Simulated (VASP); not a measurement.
**NiPt under changes of volume**

One of the cells (13.402 Å³/atom); the others are scaled copies at fixed shape and fractional positions:

```
Pt Ni
1.0
     2.72789    0.00000    0.00000
     0.00000    2.72789    0.00000
     0.00000    0.00000    3.60202
Pt Ni
1 1
Cartesian
  0.0000 0.0000 0.0000
  1.3639 1.3639 1.8010
```

The cell comes from a database or a generator and needn't be the stable form of this composition.

```yaml
Program: VASP 6.6.1
Functional: PBE
Potentials_or_basis: VASP PAW PBE potentials, release 64 (Pt, Ni)
Cutoff: 520 eV
k_mesh: 10 × 10 × 8
Occupations: fermi-dirac, width 0.05 eV
Spin: collinear spin, ferromagnetic start
Starting_moments: "[0.0, 1.0] μB"
```

| volume (Å³/atom) | energy over the lowest point (meV/atom) | pressure (GPa) | moment (μB per cell) |
| --- | --- | --- | --- |
| 12.351 | ? | ? | ? |
| 12.614 | 35.72 | 15.4 | 1.04 |
| 12.876 | 15.14 | 9.6 | 1.07 |
| 13.402 | 0.00 | -0.1 | 1.11 |
| 13.665 | 3.52 | -4.1 | 1.12 |
| 13.928 | 13.30 | -7.7 | 1.14 |

Q: What does the run at 12.351 Å³/atom give?

A: Energy over the lowest point 66.44 meV/atom; pressure 21.8 GPa; moment 0.98 μB per cell.

Worked out: A Birch-Murnaghan fit of order 3 (a polynomial in V^(-2/3)) to the other rows has its minimum at 13.40 Å³/atom with B0 = V·E''(V) = 220 GPa and B' = 5.4 at fixed shape and positions, which overstates the stiffness. It gives 66.65 meV/atom at 12.351 Å³/atom, against the run's 66.44, and -dE/dV = 22.3 GPa, against 21.8. A straight line through the other rows of the moment, of slope 0.0734 μB per Å³/atom, extrapolates to 1.03 μB, against the run's 0.98.

Energies are extrapolated to zero smearing.

Cost: 6 timed runs behind this (PBE equation of state; inputs of 2 atoms) needed 49 to 68 s of wall time each (median 61 s), on one MPI rank of AMD EPYC 9R45 (Zen 5). Launch command: `mpirun -np 1 vasp_std > vasp.out`. The hosts were shared, so the times are rough.
